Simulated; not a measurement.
**Does relaxation matter for the field gradients of WO3 with Ta replacing W?**

Start: a supercell of WO3 (space group P2_1/c) built from a computed structure from the Materials Project (it need not be an observed phase), with all atoms left at the host's positions.

```
Ta W O
1.0
    -0.20166    5.20732    7.69055
     5.10418    0.00000    7.69055
     5.30584    5.20732    0.00000
Ta W O
1 7 24
Cartesian
  3.8127 1.3973 5.5123
  3.8127 6.6046 5.5123
  1.1906 4.0009 6.0236
  6.4965 4.0009 6.0236
  6.3956 3.8100 9.8688
  6.3956 9.0174 9.8688
  3.7119 6.4137 9.3575
  9.0178 6.4137 9.3575
  2.1917 5.3877 9.3518
  7.4975 5.3877 9.3518
  6.4383 3.5561 7.7372
  6.4383 8.7634 7.7372
  2.7108 5.0270 6.0293
  8.0167 5.0270 6.0293
  5.3242 5.4015 6.0276
  5.1225 5.4015 13.7182
  6.3375 4.2549 11.5825
  6.5392 4.2549 3.8919
  5.0858 5.0132 1.6629
  4.8842 5.0132 9.3535
  2.2925 2.4233 5.5065
  7.3967 7.6306 13.1971
  4.9850 2.7978 5.5082
  4.9850 8.0051 5.5082
  5.2234 2.4095 9.8729
  5.2234 7.6168 9.8729
  2.8117 2.7840 2.1840
  7.9159 7.9914 9.8746
  3.7700 1.6512 7.6439
  3.7700 6.8586 7.6439
  3.6692 6.1597 11.4892
  3.8709 6.1597 3.7986
```

Atoms are numbered from 1 in the order listed; like atoms form one site, named after its first atom.

All values are calculated (DFT, PBE, plane waves and PAW, scalar-relativistic, 420 eV cutoff, Γ-centred 3×3×3 k-points, Fermi–Dirac smearing 0.01 eV, cell charge -1), not measured.

The largest force at the start is 3.9 eV/Å. Relaxing the ions at fixed cell moves them by 0.109 Å at most (atom 31, O) and 0.059 Å rms.

| site | atom | moved (Å) | first shell before | first shell after | V_zz before (10²¹ V/m²) | η before |
| --- | --- | --- | --- | --- | --- | --- |
| Ta | 1 | 0.101 | 6 O at 1.77–2.15 Å | 6 O at 1.84–2.21 Å | 16.41 | 0.38 |
| W3 | 3 | 0.085 | 6 O at 1.77–2.15 Å | 6 O at 1.78–2.19 Å | 19.28 | 0.96 |
| W4 | 4 | 0.095 | 6 O at 1.77–2.15 Å | 6 O at 1.78–2.19 Å | 19.02 | 0.77 |
| W5 | 5 | 0.014 | 6 O at 1.77–2.15 Å | 6 O at 1.77–2.13 Å | 12.87 | 0.31 |
| W6 | 6 | 0.006 | 6 O at 1.77–2.15 Å | 6 O at 1.77–2.13 Å | 12.92 | 0.43 |
| W7 | 7 | 0.037 | 6 O at 1.77–2.15 Å | 6 O at 1.80–2.03 Å | 9.25 | 0.11 |
| O13 | 13 | 0.069 | 2 W at 1.83–1.99 Å, angle 154° | 2 W at 1.83–2.01 Å, angle 152° | 4.51 | 0.29 |
| O16 | 16 | 0.067 | 1 W at 1.83 Å, 1 Ta at 2.00 Å, angle 161° | 1 W at 1.85 Å, 1 Ta at 2.01 Å, angle 159° | 2.14 | 0.70 |
| O23 | 23 | 0.065 | 1 Ta at 1.83 Å, 1 W at 2.00 Å, angle 161° | 1 W at 1.89 Å, 1 Ta at 1.95 Å, angle 157° | 3.25 | 0.28 |
| O31 | 31 | 0.109 | 1 Ta at 1.77 Å, 1 W at 2.15 Å, angle 159° | 1 Ta at 1.84 Å, 1 W at 2.02 Å, angle 160° | 2.99 | 0.13 |

(1) What are V_zz and η after the relaxation?

Results:

(1) 

```json
{"site": "Ta", "atom": "1", "V_zz after": "13.13", "η after": "0.19", "change of V_zz": "-3.28"}
{"site": "W3", "atom": "3", "V_zz after": "-27.5", "η after": "0.74", "change of V_zz": "–"}
{"site": "W4", "atom": "4", "V_zz after": "-26.4", "η after": "0.82", "change of V_zz": "–"}
{"site": "W5", "atom": "5", "V_zz after": "11.36", "η after": "0.29", "change of V_zz": "-1.51"}
{"site": "W6", "atom": "6", "V_zz after": "12.17", "η after": "0.51", "change of V_zz": "-0.75"}
{"site": "W7", "atom": "7", "V_zz after": "-14.15", "η after": "0.73", "change of V_zz": "–"}
{"site": "O13", "atom": "13", "V_zz after": "4.10", "η after": "0.29", "change of V_zz": "-0.41"}
{"site": "O16", "atom": "16", "V_zz after": "3.19", "η after": "0.30", "change of V_zz": "+1.05"}
{"site": "O23", "atom": "23", "V_zz after": "3.65", "η after": "0.37", "change of V_zz": "+0.40"}
{"site": "O31", "atom": "31", "V_zz after": "2.72", "η after": "0.06", "change of V_zz": "-0.27"}
```

The largest change of V_zz along a kept axis is on Ta, from 16.41 to 13.13. The whole tensor moves most on W7, by 13.75 along its most changed direction. In per cent, |V_zz| changes by -20 on Ta, -12 to -6 on W, -9 to +49 on O (all sites that start above 0.5, bar those whose gradient vanishes or changes sign or whose main axis turns by over 40°). Where |V_zz| stays above 0.1 and the axes keep their order, η moves most on O16, from 0.70 to 0.30. On W3, W4, W7 the largest principal value lies along another axis in the second run, so the two V_zz can't be compared directly. The table leaves out 22 of the 32 sites, with |V_zz| up to 16.20; their tensors move by 1.54 at most along any direction. The statements above cover all sites. The host's own positions weren't relaxed first, so part of the change far from the defect can be the host's relaxation.

The defect repeats with the cell of 32 atoms, so it feels its images: sites between two images don't show the values beside a lone defect, and zeros or small values of η there can come from the images' arrangement. O and W carry a gradient in the pure host already, so the values there aren't the defect's effect alone. A uniform background compensates the cell's charge. Without spin–orbit coupling the gradients at and beside Ta and W can be off by some per cent, at some sites by more. With these PAW files V_zz is typically within 2 to 3 % of all-electron values, but misses above 10 % occur on Ta.
Before: The cell keeps the host's lattice, where the PBE pressure is 6 GPa (in a charged cell this depends on the convention for the mean potential). The neighbours have not yet relaxed around the defect (largest force 3.9 eV/Å), so the values at and beside it are those of a strained start, not of the defect in a real crystal.

Run times: of two timed runs behind this (inputs of 32 atoms), the shorter took 5.9 min of wall time and the longer 30 min, on one thread of Arm Neoverse N1. Launch command: `dft run input.yaml --threads 1 --pin off --max-ram 3072MiB --backend cpu --events-out ev --progress --plain --runs-dir out`. The machines were shared, and the program was a development build.
